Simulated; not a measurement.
The system is GaGeTe.

```
Te Ge Ga
1.0
     2.03608    1.17553   12.00491
    -2.03608    1.17553   12.00491
     0.00000   -2.35107   12.00491
Te Ge Ga
2 2 2
Direct
  0.88637 0.88637 0.88637
  0.11363 0.11363 0.11363
  0.67776 0.67776 0.67776
  0.32224 0.32224 0.32224
  0.74541 0.74541 0.74541
  0.25459 0.25459 0.25459
```

The cell is a database's computed one.

- Program: an electronic-structure code
- Task: relaxation of cell and atoms
- Functional: revPBE
- Potentials or basis: built-in PAW
- Cutoff: 420 eV (not typed: the program's choice for these potentials)
- k mesh: 8 × 8 × 8
- Occupations: fermi-dirac, width 0.05 eV
- Spin: no spin polarisation

At the start: volume 28.73 Å³/atom.

**Question.** Where does the relaxation end?

**Answer.** It ends after 13 steps and the volume is 35.62 Å³/atom (+23.9 %); space group R-3m (No. 166, to 0.05 Å).

Step by step:
| step | energy change (eV) | largest force (eV/Å) | volume (Å³) |
| --- | --- | --- | --- |
| 1 | 0.0000 | 0.2719 | 172.40 |
| 2 | -0.0930 | 0.3450 | 188.03 |
| 3 | -0.1130 | 0.1138 | 191.46 |
| 4 | -0.1241 | 0.0494 | 192.36 |
| 5 | -0.1302 | 0.0366 | 196.69 |
| 6 | -0.1305 | 0.0062 | 198.91 |
| 7 | -0.1306 | 0.0021 | 198.54 |
| 8 | -0.1406 | 0.0043 | 198.54 |
| 9 | -0.1438 | 0.0145 | 202.39 |
| 10 | -0.1463 | 0.0300 | 210.60 |
| 11 | -0.1464 | 0.0032 | 212.04 |
| 12 | -0.1460 | 0.0063 | 213.69 |
| 13 | -0.1493 | 0.0053 | 213.69 |

Final structure:
```
Te Ge Ga
1.0
     2.07782    1.19963   14.28828
    -2.07782    1.19963   14.28828
     0.00000   -2.39926   14.28828
Te Ge Ga
2 2 2
Direct
  0.90277 0.90277 0.90277
  0.09723 0.09723 0.09723
  0.67612 0.67612 0.67612
  0.32388 0.32388 0.32388
  0.73419 0.73419 0.73419
  0.26581 0.26581 0.26581
```

Caveat: the volume moved by over 15 %; the plane-wave basis is chosen anew once the cell has moved, so the energies of steps on either side of that aren't comparable; the PAW data sets come from PBE, with cores solved anew for the run's functional, which leaves a small shift of forces and pressure.

Cost: the revPBE cell relaxation behind this (6 atoms in its input) took 1.9 min of wall time on 2 threads of Intel Xeon 6975P-C (Granite Rapids), with a peak memory of 0.9 GiB. The command was `dft run input.yaml --threads 2 --pin off --max-ram 5632MiB --backend cpu --events-out ev --progress --plain --runs-dir out`. The host was shared with other jobs. The program was a development build.
